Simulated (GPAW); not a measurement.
# SiC (Moissanite 3C) (F-43m) in GPAW: notebook

One crystal, SiC (Moissanite 3C), is run at these levels: PBEsol, PBE; tasks: single point.

Program: GPAW 26.7.0. These are calculated values, not measurements. Logs are shortened: lines on timing, memory, paths and dates and some standing lists are left out, and cuts for length are marked. The log counts tension as positive stress, the text compression.

**Experimental background.**

“Insight into the structural, elastic and electronic properties of a new orthorhombic 6O-SiC polytype”, 2020, pmc:7200658 quotes, for a bulk crystal of SiC: band gap 2.4 eV (indirect).

How close the calculation comes is told below.

### Step 1. The crystal as given

Symmetry: F-43m, No. 216, cubic system. The conventional cell has a = 4.358 Å, b = 4.358 Å, c = 4.358 Å, α = 90.00°, β = 90.00°, γ = 90.00°. Si (site symmetry -43m) has 4 C at 1.89 Å as nearest neighbours. C (site symmetry -43m) is surrounded by 4 Si at 1.89 Å.

### Step 2. Single point, PBEsol

Contents of run.py:

```python
from ase import Atoms
from ase.dft.bandgap import bandgap
from ase.io import write
from ase.units import GPa
from gpaw import GPAW, PW, setup_paths

setup_paths.insert(0, '.')

atoms = Atoms(['Si', 'C'],
              cell=[[0.0, 2.179, 2.179],
                    [2.179, 0.0, 2.179],
                    [2.179, 2.179, 0.0]],
              scaled_positions=[[0.0, 0.0, 0.0],
                                [0.75, 0.75, 0.75]],
              pbc=True)

calc = GPAW(mode=PW(800),
            xc='PBEsol',
            kpts={'size': (10, 10, 10), 'gamma': True},
            occupations={'name': 'methfessel-paxton', 'order': 0, 'width': 0.1},
            nbands=11,
            convergence={'density': 1e-05, 'energy': 1e-05},
            maxiter=150,
            txt='gpaw.txt')
atoms.calc = calc
energy = atoms.get_potential_energy()
forces = atoms.get_forces()
stress = atoms.get_stress()
calc.write('gs.gpw')
write('result.traj', atoms)
print(f'Energy: {energy:.6f} eV')
print('Forces (eV/A):')
print(forces.round(4))
print('Stress (GPa):', (stress / GPa).round(3))
print('Fermi level:', round(calc.get_fermi_level(), 4), 'eV')
print(f'Gap: {bandgap(calc)[0]:.4f} eV, direct: {bandgap(calc, direct=True)[0]:.4f} eV')
```

Potentials or basis: PAW data sets generated in the run's folder for this functional, pw.

Command:

```bash
$ gpaw-setup -f PBEsol C Si
$ OMP_NUM_THREADS=1 python run.py
```

gpaw.txt:

```text
__  _  _
 | _ |_)|_||  |
 |__||  | ||/\| - 26.7.0

Input parameters:
  mode=PW(ecut=800.0),
  convergence={'density': 1e-05, 'energy': 1e-05},
  kpts=MonkhorstPack(size=(10, 10, 10), gamma=True),
  maxiter=150,
  nbands=11,
  occupations=Occupations(name='methfessel-paxton', order=0, width=0.1),
  xc=XC(name='PBEsol')

Diagonalizing LCAO Hamiltonian
Converting LCAO to pw mode

                 C

       Si

Atoms  # Å, Bohr magnetons
|   | symbol |        x |        y |        z |    initial magnetic moments |
|---|--------|----------|----------|----------|-----------------------------|
| 0 |     Si | 0.000000 | 0.000000 | 0.000000 | ( 0.0000,  0.0000,  0.0000) |
| 1 |      C | 3.268500 | 3.268500 | 3.268500 | ( 0.0000,  0.0000,  0.0000) |

Unit cell  # Å
| periodic |        x |        y |        z |  lengths |    angles |
|----------|----------|----------|----------|----------|-----------|
|      yes | 0.000000 | 2.179000 | 2.179000 | 3.081571 | 60.000000 |
|      yes | 2.179000 | 0.000000 | 2.179000 | 3.081571 | 60.000000 |
|      yes | 2.179000 | 2.179000 | 0.000000 | 3.081571 | 60.000000 |

Number of symmetries: 24
Symmetry operations  # r_c * U_cc + t_c -> r_c
|    | kind |            matrix            |
|----|------|------------------------------|
|  0 |  E   |  1, 0, 0,  0, 1, 0,  0, 0, 1 |
|  1 |  σ   |  1, 0, 0,  0, 0, 1,  0, 1, 0 |
|  2 |  σ   |  1, 0,-1,  0, 1,-1,  0, 0,-1 |
|  3 |  C3  |  1, 0,-1,  0, 0,-1,  0, 1,-1 |
|  4 |  C3  |  1,-1, 0,  0,-1, 1,  0,-1, 0 |
|  5 |  σ   |  1,-1, 0,  0,-1, 0,  0,-1, 1 |
|  6 |  σ   |  0, 1, 0,  1, 0, 0,  0, 0, 1 |
|  7 |  C3  |  0, 1, 0,  0, 0, 1,  1, 0, 0 |
|  8 |  C2  |  0, 1,-1,  1, 0,-1,  0, 0,-1 |
|  9 |  S4  |  0, 1,-1,  0, 0,-1,  1, 0,-1 |
| 10 |  C3  |  0, 0, 1,  1, 0, 0,  0, 1, 0 |
| 11 |  σ   |  0, 0, 1,  0, 1, 0,  1, 0, 0 |
| 12 |  S4  |  0, 0,-1,  1, 0,-1,  0, 1,-1 |
| 13 |  C3  |  0, 0,-1,  0, 1,-1,  1, 0,-1 |
| 14 |  S4  |  0,-1, 1,  1,-1, 0,  0,-1, 0 |
| 15 |  C2  |  0,-1, 1,  0,-1, 0,  1,-1, 0 |
| 16 |  C3  |  0,-1, 0,  1,-1, 0,  0,-1, 1 |
| 17 |  S4  |  0,-1, 0,  0,-1, 1,  1,-1, 0 |
| 18 |  S4  | -1, 1, 0, -1, 0, 1, -1, 0, 0 |
| 19 |  C3  | -1, 1, 0, -1, 0, 0, -1, 0, 1 |
| 20 |  C3  | -1, 0, 1, -1, 1, 0, -1, 0, 0 |
| 21 |  S4  | -1, 0, 1, -1, 0, 0, -1, 1, 0 |
| 22 |  σ   | -1, 0, 0, -1, 1, 0, -1, 0, 1 |
| 23 |  C2  | -1, 0, 0, -1, 0, 1, -1, 1, 0 |

BZ-sampling:
  Number of BZ points: 1000
  Number of IBZ points: 47

  Monkhorst-Pack size: [10, 10, 10]
  Monkhorst-Pack shift: [0.05, 0.05, 0.05]

K-points  # in reciprocal-cell coordinates
|     |                                coordinates |     weight |
|-----|--------------------------------------------|------------|
|   0 | (  0.00000000,   0.00000000,   0.00000000) | 0.00100000 |
|   1 | (  0.10000000,   0.10000000,   0.00000000) | 0.00600000 |
|   2 | (  0.10000000,   0.10000000,   0.10000000) | 0.00800000 |
|   3 | (  0.20000000,   0.10000000,   0.10000000) | 0.01200000 |
|   4 | (  0.20000000,   0.20000000,   0.00000000) | 0.00600000 |
|   5 | (  0.20000000,   0.20000000,   0.10000000) | 0.02400000 |
|   6 | (  0.20000000,   0.20000000,   0.20000000) | 0.00800000 |
|   7 | (  0.30000000,   0.20000000,   0.10000000) | 0.02400000 |
|   8 | (  0.30000000,   0.20000000,   0.20000000) | 0.02400000 |
|   9 | (  0.30000000,   0.30000000,   0.00000000) | 0.00600000 |
| ... |                                            |            |
|  46 | (  0.50000000,   0.50000000,   0.50000000) | 0.00400000 |

Plane wave coefficients: 1090
Cutoff: 800.0 eV

Spin-components: 1 (collinear spins)
Bands:           11
Projectors:      10
Spin-degeneracy: 2
Datatype:        complex128

Parallelization:
  kpt:    1
  domain: 1
  band:   1

Density:
  Valence electrons: 8.0
  Components: 1
  Grid points: [21 21 21]
  Charge: 0.0  # |e|

Potential:
  Grid points: [21 21 21]

species:
  Si:
    name:    Silicon
    Z:       14.0
    valence: 4
    core:    10
    charge:  0.0  # [|e|]
    compensation charges:
      type: gauss
      rc: 0.33  # [Å]
      lmax: 2
    cutoffs:
      filter: 1.86  # [Å]
      core: 2.06  # [Å]
    projectors
    | kind |    occ | energy [eV] | rcut [Å] |
    |------|--------|-------------|----------|
    |   3s |  2.000 |     -10.768 |    1.058 |
    |   3p |  2.000 |      -4.057 |    1.058 |
    |    s |        |      16.444 |    1.058 |
    |    p |        |      23.155 |    1.058 |
    |    d |        |       0.000 |    1.058 |

    Using partial waves for Si as LCAO basis

  C:
    name:    Carbon
    Z:       6.0
    valence: 4
    core:    2
    charge:  0.0  # [|e|]
    compensation charges:
      type: gauss
      rc: 0.20  # [Å]
      lmax: 2
    cutoffs:
      filter: 1.14  # [Å]
      core: 1.14  # [Å]
    projectors
    | kind |    occ | energy [eV] | rcut [Å] |
    |------|--------|-------------|----------|
    |   2s |  2.000 |     -13.648 |    0.635 |
    |   2p |  2.000 |      -5.232 |    0.635 |
    |    s |        |      13.563 |    0.635 |
    |    p |        |      21.979 |    0.635 |
    |    d |        |       0.000 |    0.635 |

    Using partial waves for C as LCAO basis

Reference energy: -8894.658675  # eV

eigensolver:
  PPCG
  Converge bands: occupied
  niter=2

density mixing:
  MSR1-Mixer
  Pratt-step length: 0.05
  Maximum mixing coefficient: 0.75
  Old densities: 10
  SVD Regularization: 0.005
  Good broyden scale: 1.0
  Trust region scale: 1.0
  Backstep threshold: 4.0
  History deletion threshold: 6.0
  Fourier metric: weight=20.0, sigma=0.015

occupation numbers:
  Methfessel-Paxton:
    width: 0.1000  # eV
    order: 0

poisson solver:
  ecut: 6400.0  # eV

xc functional:
  name: PBEsol with 2 nearest neighbor stencil

convergence criteria:
[... 6 lines left out ...]
|iter     | |      energy | eigst |  dens |
|---------|-|-------------|-------|-------|
|iter:   1| |  -17.484550 | -0.14 |       |
|iter:   2| |  -17.116809 | -2.42 | -0.57 |
|iter:   3| |  -15.862363 | -0.91 | -0.62 |
|iter:   4| |  -15.861268 | -2.95 | -1.33 |
|iter:   5| |  -15.862873 | -3.57 | -1.71 |
|iter:   6| |  -15.862932 | -5.50 | -2.69 |
|iter:   7| |  -15.862936c| -6.76 | -3.34 |
|iter:   8| |  -15.862936c| -7.98c| -4.20 |
|iter:   9| |  -15.862936c| -8.90c| -5.34c|

Converged in 9 steps
Energy contributions relative to reference atoms: (reference = -8894.658675)

Energy contributions:
  Kinetic:          16.513127
  Coulomb:         -14.008794
  Zero:             -0.013918
  External:          0.000000
  Xc:              -18.353350
  Entropy:          -0.000000
  Spinorbit:         0.000000
  ----------------------------
  Free energy:     -15.862936
  Extrapolated:    -15.862936

dipole moment: (-8.042204, -8.042204, -8.042204)  # |e|*Ang

Fermi level: 8.998
Eigenvalues  # (at kpt = [0.000, 0.000, 0.000])
| band index |      eig [eV] | occ [0-2] |
|------------|---------------|-----------|
|          0 |        -7.244 |     2.000 |
|          1 |         8.187 |     2.000 |
|          2 |         8.187 |     2.000 |
|          3 |         8.187 |     2.000 |
|          4 |        14.408 |     0.000 |
|          5 |        15.426 |     0.000 |
|          6 |        15.426 |     0.000 |
|          7 |        15.426 |     0.000 |
|          8 |        22.648 |     0.000 |
|          9 |        22.651 |     0.000 |
|         10 |        24.453 |     0.000 |

Gap: 1.237 eV
Transition (v -> c):
  (s=0, k=0, n=3, [0.00, 0.00, 0.00]) -> (s=0, k=41, n=4, [0.50, 0.50, 0.00])
Direct/indirect transitions are different
Direct gap: 4.450 eV
Transition at: (s=0, k=41, n=3, [0.50, 0.50, 0.00])

Forces  # eV/Ang
|       x |       y |        z |
|---------|---------|----------|
| 0.00000 | 0.00000 |  0.00000 |  # Si   0
| 0.00000 | 0.00000 | -0.00000 |  # C    1

Stress tensor  # eV/Ang^3
|         x |         y |         z |
|-----------|-----------|-----------|
| -0.006191 | -0.000000 | -0.000000 |
| -0.000000 | -0.006191 | -0.000000 |
| -0.000000 | -0.000000 | -0.006191 |

# Writing to gs.gpw (mode='')
```

Run time: 11 s. Hardware: 1 thread of Intel Xeon Platinum 8488C (Sapphire Rapids), shared host; peak memory 0.15 GiB.

Results:

```
Free energy            : -15.8629 eV
Pressure               : 1.0 GPa
Band gap on the k mesh : 1.24 eV, indirect (least direct gap 4.45 eV)
```

Levels at points of the mesh, in eV from the valence-band top:
```
           k point  band 1  band 2  band 3  band 4  band 5  band 6  band 7
(0.00, 0.00, 0.00)  -15.43    0.00    0.00    0.00    6.22    7.24    7.24
(0.50, 0.50, 0.00)  -10.36   -7.84   -3.21   -3.21    1.24    4.19   13.95
(0.50, 0.50, 0.50)  -11.83   -8.61   -1.06   -1.06    5.37    7.14    7.14
```

### Step 3. Single point, PBE

Contents of run.py:

```python
from ase.dft.bandgap import bandgap
from ase.io import read, write
from ase.units import GPa
from gpaw import GPAW, PW

atoms = read('POSCAR')

calc = GPAW(mode=PW(800),
            xc='PBE',
            kpts={'size': (10, 10, 10), 'gamma': True},
            occupations={'name': 'methfessel-paxton', 'order': 0, 'width': 0.016},
            nbands=11,
            convergence={'density': 1e-05, 'energy': 1e-05},
            maxiter=150,
            txt='gpaw.txt')
atoms.calc = calc
energy = atoms.get_potential_energy()
forces = atoms.get_forces()
stress = atoms.get_stress()
calc.write('gs.gpw')
write('result.traj', atoms)
print(f'Energy: {energy:.6f} eV')
print('Forces (eV/A):')
print(forces.round(4))
print('Stress (GPa):', (stress / GPa).round(3))
print('Fermi level:', round(calc.get_fermi_level(), 4), 'eV')
print(f'Gap: {bandgap(calc)[0]:.4f} eV, direct: {bandgap(calc, direct=True)[0]:.4f} eV')
```

Contents of POSCAR:

```
SiC
1.0
    0.0000000000      2.1790000000      2.1790000000
    2.1790000000      0.0000000000      2.1790000000
    2.1790000000      2.1790000000      0.0000000000
Si C
1 1
Direct
    0.0000000000      0.0000000000      0.0000000000
    0.7500000000      0.7500000000      0.7500000000
```

Potentials or basis: GPAW PAW data sets (gpaw-data 1.2.1), pw.

Command:

```bash
$ OMP_NUM_THREADS=1 python run.py
```

gpaw.txt:

```text
__  _  _
 | _ |_)|_||  |
 |__||  | ||/\| - 26.7.0

Input parameters:
  mode=PW(ecut=800.0),
  convergence={'density': 1e-05, 'energy': 1e-05},
  kpts=MonkhorstPack(size=(10, 10, 10), gamma=True),
  maxiter=150,
  nbands=11,
  occupations=Occupations(name='methfessel-paxton', order=0, width=0.016),
  xc=XC(name='PBE')

Diagonalizing LCAO Hamiltonian
Converting LCAO to pw mode

                 C

       Si

Atoms  # Å, Bohr magnetons
|   | symbol |        x |        y |        z |    initial magnetic moments |
|---|--------|----------|----------|----------|-----------------------------|
| 0 |     Si | 0.000000 | 0.000000 | 0.000000 | ( 0.0000,  0.0000,  0.0000) |
| 1 |      C | 3.268500 | 3.268500 | 3.268500 | ( 0.0000,  0.0000,  0.0000) |

Unit cell  # Å
| periodic |        x |        y |        z |  lengths |    angles |
|----------|----------|----------|----------|----------|-----------|
|      yes | 0.000000 | 2.179000 | 2.179000 | 3.081571 | 60.000000 |
|      yes | 2.179000 | 0.000000 | 2.179000 | 3.081571 | 60.000000 |
|      yes | 2.179000 | 2.179000 | 0.000000 | 3.081571 | 60.000000 |

Number of symmetries: 24
Symmetry operations  # r_c * U_cc + t_c -> r_c
|    | kind |            matrix            |
|----|------|------------------------------|
|  0 |  E   |  1, 0, 0,  0, 1, 0,  0, 0, 1 |
|  1 |  σ   |  1, 0, 0,  0, 0, 1,  0, 1, 0 |
|  2 |  σ   |  1, 0,-1,  0, 1,-1,  0, 0,-1 |
|  3 |  C3  |  1, 0,-1,  0, 0,-1,  0, 1,-1 |
|  4 |  C3  |  1,-1, 0,  0,-1, 1,  0,-1, 0 |
|  5 |  σ   |  1,-1, 0,  0,-1, 0,  0,-1, 1 |
|  6 |  σ   |  0, 1, 0,  1, 0, 0,  0, 0, 1 |
|  7 |  C3  |  0, 1, 0,  0, 0, 1,  1, 0, 0 |
|  8 |  C2  |  0, 1,-1,  1, 0,-1,  0, 0,-1 |
|  9 |  S4  |  0, 1,-1,  0, 0,-1,  1, 0,-1 |
| 10 |  C3  |  0, 0, 1,  1, 0, 0,  0, 1, 0 |
| 11 |  σ   |  0, 0, 1,  0, 1, 0,  1, 0, 0 |
| 12 |  S4  |  0, 0,-1,  1, 0,-1,  0, 1,-1 |
| 13 |  C3  |  0, 0,-1,  0, 1,-1,  1, 0,-1 |
| 14 |  S4  |  0,-1, 1,  1,-1, 0,  0,-1, 0 |
| 15 |  C2  |  0,-1, 1,  0,-1, 0,  1,-1, 0 |
| 16 |  C3  |  0,-1, 0,  1,-1, 0,  0,-1, 1 |
| 17 |  S4  |  0,-1, 0,  0,-1, 1,  1,-1, 0 |
| 18 |  S4  | -1, 1, 0, -1, 0, 1, -1, 0, 0 |
| 19 |  C3  | -1, 1, 0, -1, 0, 0, -1, 0, 1 |
| 20 |  C3  | -1, 0, 1, -1, 1, 0, -1, 0, 0 |
| 21 |  S4  | -1, 0, 1, -1, 0, 0, -1, 1, 0 |
| 22 |  σ   | -1, 0, 0, -1, 1, 0, -1, 0, 1 |
| 23 |  C2  | -1, 0, 0, -1, 0, 1, -1, 1, 0 |

BZ-sampling:
  Number of BZ points: 1000
  Number of IBZ points: 47

  Monkhorst-Pack size: [10, 10, 10]
  Monkhorst-Pack shift: [0.05, 0.05, 0.05]

K-points  # in reciprocal-cell coordinates
|     |                                coordinates |     weight |
|-----|--------------------------------------------|------------|
|   0 | (  0.00000000,   0.00000000,   0.00000000) | 0.00100000 |
|   1 | (  0.10000000,   0.10000000,   0.00000000) | 0.00600000 |
|   2 | (  0.10000000,   0.10000000,   0.10000000) | 0.00800000 |
[... 74 lines left out ...]
    |   2s |  2.000 |     -13.751 |    0.635 |
    |   2p |  2.000 |      -5.284 |    0.635 |
    |    s |        |      13.461 |    0.635 |
    |    p |        |      21.927 |    0.635 |
    |    d |        |       0.000 |    0.635 |

    Using partial waves for C as LCAO basis

Reference energy: -8913.972366  # eV

eigensolver:
  PPCG
  Converge bands: occupied
  niter=2

density mixing:
  MSR1-Mixer
  Pratt-step length: 0.05
  Maximum mixing coefficient: 0.75
  Old densities: 10
  SVD Regularization: 0.005
  Good broyden scale: 1.0
  Trust region scale: 1.0
  Backstep threshold: 4.0
  History deletion threshold: 6.0
  Fourier metric: weight=20.0, sigma=0.015

occupation numbers:
  Methfessel-Paxton:
    width: 0.0160  # eV
    order: 0

poisson solver:
  ecut: 6400.0  # eV

xc functional:
  name: PBE with 2 nearest neighbor stencil

convergence criteria:
[... 6 lines left out ...]
|iter     | |      energy | eigst |  dens |
|---------|-|-------------|-------|-------|
|iter:   1| |  -16.600380 | -0.14 |       |
|iter:   2| |  -16.224167 | -2.40 | -0.56 |
|iter:   3| |  -14.971365 | -0.86 | -0.61 |
|iter:   4| |  -14.976867 | -2.91 | -1.32 |
|iter:   5| |  -14.980123 | -3.44 | -1.68 |
|iter:   6| |  -14.980190 | -5.39 | -2.69 |
|iter:   7| |  -14.980196c| -6.57 | -3.26 |
|iter:   8| |  -14.980196c| -8.21c| -4.13 |
|iter:   9| |  -14.980196c| -8.47c| -5.07c|

Converged in 9 steps
Energy contributions relative to reference atoms: (reference = -8913.972366)

Energy contributions:
  Kinetic:          16.218554
  Coulomb:         -13.664417
  Zero:             -0.014558
  External:          0.000000
  Xc:              -17.519776
  Entropy:          -0.000000
  Spinorbit:         0.000000
  ----------------------------
  Free energy:     -14.980196
  Extrapolated:    -14.980196

dipole moment: (-8.058132, -8.058132, -8.058132)  # |e|*Ang

Fermi level: 9.457
Eigenvalues  # (at kpt = [0.000, 0.000, 0.000])
| band index |      eig [eV] | occ [0-2] |
|------------|---------------|-----------|
|          0 |        -7.165 |     2.000 |
|          1 |         8.249 |     2.000 |
|          2 |         8.249 |     2.000 |
|          3 |         8.249 |     2.000 |
|          4 |        14.507 |     0.000 |
|          5 |        15.550 |     0.000 |
|          6 |        15.550 |     0.000 |
|          7 |        15.550 |     0.000 |
|          8 |        22.761 |     0.000 |
|          9 |        22.762 |     0.000 |
|         10 |        24.741 |     0.000 |

Gap: 1.349 eV
Transition (v -> c):
  (s=0, k=0, n=3, [0.00, 0.00, 0.00]) -> (s=0, k=41, n=4, [0.50, 0.50, 0.00])
Direct/indirect transitions are different
Direct gap: 4.542 eV
Transition at: (s=0, k=41, n=3, [0.50, 0.50, 0.00])

Forces  # eV/Ang
|       x |       y |       z |
|---------|---------|---------|
| 0.00000 | 0.00000 | 0.00000 |  # Si   0
| 0.00000 | 0.00000 | 0.00000 |  # C    1

Stress tensor  # eV/Ang^3
|         x |         y |         z |
|-----------|-----------|-----------|
| -0.028154 |  0.000000 |  0.000000 |
|  0.000000 | -0.028154 |  0.000000 |
|  0.000000 |  0.000000 | -0.028154 |

# Writing to gs.gpw (mode='')
```

It took 9.7 s on 1 thread of Intel Xeon Platinum 8488C (Sapphire Rapids), shared host; peak memory 0.15 GiB.

What came out:

| Quantity | Value |
| --- | --- |
| Free energy | -14.9802 eV |
| Pressure | 4.5 GPa |
| Band gap on the k mesh | 1.35 eV, indirect (least direct gap 4.54 eV) |

Levels at points of the mesh, in eV from the valence-band top:
```tsv
k point	band 1	band 2	band 3	band 4	band 5	band 6	band 7
(0.00, 0.00, 0.00)	-15.41	0.00	0.00	0.00	6.26	7.30	7.30
(0.50, 0.50, 0.00)	-10.40	-7.80	-3.19	-3.19	1.35	4.31	14.03
(0.50, 0.50, 0.50)	-11.85	-8.55	-1.05	-1.05	5.43	7.22	7.22
```

### Step 4. Single point, PBE

Contents of run.py:

```python
from ase import Atoms
from ase.dft.bandgap import bandgap
from ase.io import write
from ase.units import Bohr, GPa
from gpaw import GPAW, PW
from gpaw.elf import elf_from_dft_calculation

atoms = Atoms(['Si', 'C'],
              cell=[[0.0, 2.179, 2.179],
                    [2.179, 0.0, 2.179],
                    [2.179, 2.179, 0.0]],
              scaled_positions=[[0.0, 0.0, 0.0],
                                [0.75, 0.75, 0.75]],
              pbc=True)

calc = GPAW(mode=PW(800),
            xc='PBE',
            kpts={'size': (10, 10, 10), 'gamma': True},
            occupations={'name': 'methfessel-paxton', 'order': 0, 'width': 0.017},
            nbands=11,
            convergence={'density': 1e-05, 'energy': 1e-05},
            maxiter=150,
            txt='gpaw.txt')
atoms.calc = calc
energy = atoms.get_potential_energy()
forces = atoms.get_forces()
stress = atoms.get_stress()
calc.write('gs.gpw')
write('result.traj', atoms)
print(f'Energy: {energy:.6f} eV')
print('Forces (eV/A):')
print(forces.round(4))
print('Stress (GPa):', (stress / GPa).round(3))
print('Fermi level:', round(calc.get_fermi_level(), 4), 'eV')
print(f'Gap: {bandgap(calc)[0]:.4f} eV, direct: {bandgap(calc, direct=True)[0]:.4f} eV')

# fields on the real-space grid
write('density.cube', atoms, data=calc.get_pseudo_density() * Bohr**3)
write('potential.cube', atoms, data=calc.get_electrostatic_potential())
write('elf.cube', atoms, data=elf_from_dft_calculation(calc).data)
```

Command:

```bash
$ OMP_NUM_THREADS=1 python run.py
```

Wall time 9.9 s (1 thread of Intel Xeon Platinum 8488C (Sapphire Rapids), shared host); peak memory 0.15 GiB.

Results (log left out):

- Free energy: -14.9802 eV
- Pressure: 4.5 GPa
- Band gap on the k mesh: 1.35 eV, indirect (least direct gap 4.54 eV)

Levels at points of the mesh, in eV from the valence-band top:
| k point | band 2 | band 3 | band 4 | band 5 | band 6 | band 7 |
| --- | --- | --- | --- | --- | --- | --- |
| (0.00, 0.00, 0.00) | 0.00 | 0.00 | 0.00 | 6.26 | 7.30 | 7.30 |
| (0.50, 0.50, 0.00) | -7.80 | -3.19 | -3.19 | 1.35 | 4.31 | 14.03 |
| (0.50, 0.50, 0.50) | -8.55 | -1.05 | -1.05 | 5.43 | 7.22 | 7.22 |

(Part 1 of 2 ends here.)
